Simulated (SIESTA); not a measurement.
**TiAu under changes of volume**

One of the cells (16.869 Å³/atom); the others are scaled copies at fixed shape and fractional positions:

```
CELL_PARAMETERS angstrom
4.61507 0.00000 0.00000
0.00000 2.95519 0.00000
0.00000 0.00000 4.94751
ATOMIC_POSITIONS crystal
Au 0.75000 0.50000 0.67589
Au 0.25000 0.50000 0.32411
Ti 0.75000 0.00000 0.17981
Ti 0.25000 0.00000 0.82019
```

The cell is a database's computed one.

* Program: SIESTA 5.4.2
* Functional: LDA
* Potentials or basis: PseudoDojo 0.4 standard (LDA files)
* Basis: DZP (energy shift 0.003 Ry; two zetas on semicore shells)
* Grid cutoff: 800 Ry
* Energy shift: 0.003 Ry
* k mesh: 6 × 9 × 6
* Occupations: fermi-dirac, width 0.05 eV
* Spin: no spin polarisation

```tsv
volume (Å³/atom)	energy over the lowest point (meV/atom)	pressure (GPa)	largest force (eV/Å)
15.857	0.00	-0.4	0.258
16.194	4.74	-3.9	0.239
16.532	16.42	-7.0	0.263
16.869	34.23	-9.8	0.288
17.206	57.45	-12.1	0.313
17.544	85.35	-14.2	0.332
17.881	?	?	?
```

**Question.** What does the run at 17.881 Å³/atom give?

**Answer.** Energy over the lowest point 117.51 meV/atom; pressure -16.1 GPa; largest force 0.345 eV/Å.

Worked out: A Birch-Murnaghan fit of order 3 (a polynomial in V^(-2/3)) to the other rows has its minimum at 15.82 Å³/atom, just outside them, with B0 = V·E''(V) = 180 GPa and B' = 5.2 at fixed shape and positions, which overstates the stiffness. It gives 117.32 meV/atom at 17.881 Å³/atom, against the run's 117.51, and -dE/dV = -16.1 GPa, against -16.1.

Energies are extrapolated to zero smearing.

Caveats: short orbitals over semicore shells can move pressures by several GPa; the basis of atomic orbitals isn't converged, which shifts pressures, moduli and gaps.

Time and hardware: 7 timed runs behind this (LDA single point; inputs of 4 atoms) took 2 to 2.2 min of wall time each (median 2.1 min), on one thread of Intel Xeon Platinum 8488C (Sapphire Rapids). Launch command of the longest: `siesta < TiAu.fdf > TiAu.out 2>&1`. The hosts were shared with other jobs, which can slow a run.
